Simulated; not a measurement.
## MoSeS, space group P3m1: a dry run that shows the plan, step by step

Program: the program's Python interface.

Interactive session:
```pycon
>>> from dataclasses import dataclass
>>> from dataclasses import replace
>>> import dft as az
>>> @dataclass(frozen=True)
... class RunConfig:
...     smearing: str = "fermi_dirac"
...     sigma: float = 0.1
...     functional: str = "LDA"
...     kmesh: tuple[int, ...] = (9, 9, 1)
...
>>> opts = RunConfig()
>>> xtal = (
...     az.Lattice.from_parameters(3.250198, 3.250198, 35.59536, alpha=90.0, beta=90.0, gamma=120.0)
...     .atom("Mo", [2 / 3, 1 / 3, 0.094261])
...     .atom("Mo", [2 / 3, 1 / 3, 0.469704])
...     .atom("Mo", [0.0, 0.0, 0.28219])
...     .atom("Mo", [0.0, 0.0, 0.656776])
...     .atom("Se", [2 / 3, 1 / 3, 0.329342])
...     .atom("Se", [2 / 3, 1 / 3, 0.703897])
...     .atom("Se", [2 / 3, 1 / 3, 0.235004])
...     .atom("Se", [2 / 3, 1 / 3, 0.609619])
...     .atom("S", [0.0, 0.0, 0.05125])
...     .atom("S", [0.0, 0.0, 0.426669])
...     .atom("S", [0.0, 0.0, 0.137296])
...     .atom("S", [0.0, 0.0, 0.512741])
... )
>>> xtal.resolved().tree()["lattice"]
((3.250198, 0.0, 0.0), (-1.6250989999999994, 2.814754035329375, 0.0), (2.1795871844248866e-15, 3.775155742949899e-15, 35.59536000000001))
>>> model = (
...     xtal.calculation()
...     .occupations(opts.smearing, width=opts.sigma)
...     .functional(opts.functional)
...     .kpoints(mesh=opts.kmesh)
...     .pseudopotentials("paw")
... )
>>> for repeats in [(1, 1, 1), (2, 1, 1), (2, 2, 1), (2, 2, 2)]:
...     told = replace(model, crystal=xtal.supercell(*repeats)).session().plan(dry_run=True).describe()
...     print(repeats, "bands", told.n_bands, "plane waves", tuple(told.n_pw_range), "k-points", len(told.kweights), "grid", tuple(told.fft_dense), "symmetry operations", told.n_sym_ops)
...
DeckWarning: basis.ecutwfc = 420 eV, auto-derived from the records' recommended cutoffs: set by Mo (normal level)
(1, 1, 1) bands 84 plane waves (6308, 6515) k-points 12 grid (24, 24, 240) symmetry operations 6
(2, 1, 1) bands 168 plane waves (12616, 12811) k-points 25 grid (45, 24, 240) symmetry operations 4
(2, 2, 1) bands 336 plane waves (25403, 25509) k-points 12 grid (45, 45, 240) symmetry operations 24
(2, 2, 2) bands 672 plane waves (50733, 50979) k-points 12 grid (45, 45, 480) symmetry operations 48
```

The structure comes from a database and needn't be a stable phase.

Run time: the run behind this (12 atoms in its input) took 7.3 s (wall time) on one thread of Arm Neoverse V1. The host was shared with other jobs. The program was a development build.
